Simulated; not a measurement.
# Ga2AsP: Se on an As site

The calculation used DFT PBE, scalar-relativistic, plane waves, PAW. Settings: 420 eV cutoff, 2×2×2 k-mesh, shifted by half a step, Gaussian smearing of 0.01 eV, collinear spin in charge 0 alone.

Host crystal, relaxed:

```
CELL_PARAMETERS angstrom
1.98816 1.14787 6.49807
-1.98816 1.14787 6.49807
0.00000 -2.29573 6.49807
ATOMIC_POSITIONS crystal
Ga 0.99746 0.99746 0.99746
Ga 0.50264 0.50264 0.50264
P 0.62505 0.62505 0.62505
As 0.12485 0.12485 0.12485
```

Supercell of 48 atoms, rows in host cell vectors: 1 -2 2; 2 -1 -2; 0 3 -2. Atoms relax at the host's cell, keeping the symmetry that the supercell leaves at the site. The cell is small, so energies carry finite-size errors of tenths of an eV. The host's Kohn–Sham gap is 0.73 eV. Atoms are taken from and returned to the elements' standard states. Charged cells are corrected for image charges with the computed static dielectric tensor (mean 14.6) and aligned with the host's potential at far atoms (alignment terms reach 0.08 eV). No band-filling term is added, and the Fermi level counts from the host's valence band top.

Starting moments were lost in some runs.

Defect: Se on an As site set at (0.125, 0.125, 0.125) of the host cell. Before relaxation its nearest neighbours are 3 Ga at 2.45 Å, 1 Ga at 2.48 Å.

| charge | E_f at the valence band top (eV) | over the neutral state (eV) | moment (μB) | largest move (Å) | atoms near the site |
| --- | --- | --- | --- | --- | --- |
| +1 | -0.63 | -1.14 | 0.00 | 0.11 | 3 Ga at 2.55 Å, 1 Ga at 2.60 Å |
| 0 | 0.51 | 0.00 | 0.00 | 0.13 | 3 Ga at 2.55 Å, 1 Ga at 2.61 Å |
| -1 | 2.07 | 1.56 | 0.00 | 0.13 | 2 Ga at 2.54 Å, 1 Ga at 2.56 Å, 1 Ga at 2.61 Å |

Among the charges computed the stable one is +1 at the valence band top and stays so across the gap. In charge 0, -1 the extra carrier would gain by moving to a band edge of the host, so it isn't bound in the gap. In charge 0, -1 the cell has partly filled bands: a level of the defect may be part filled, the carrier may sit in the host's bands, or levels may cross between the k points, so transitions that involve it are doubtful.

Cost: 4 runs of about 71 core-minutes in all, on Intel Xeon Platinum 8375C (Ice Lake) (shared hosts).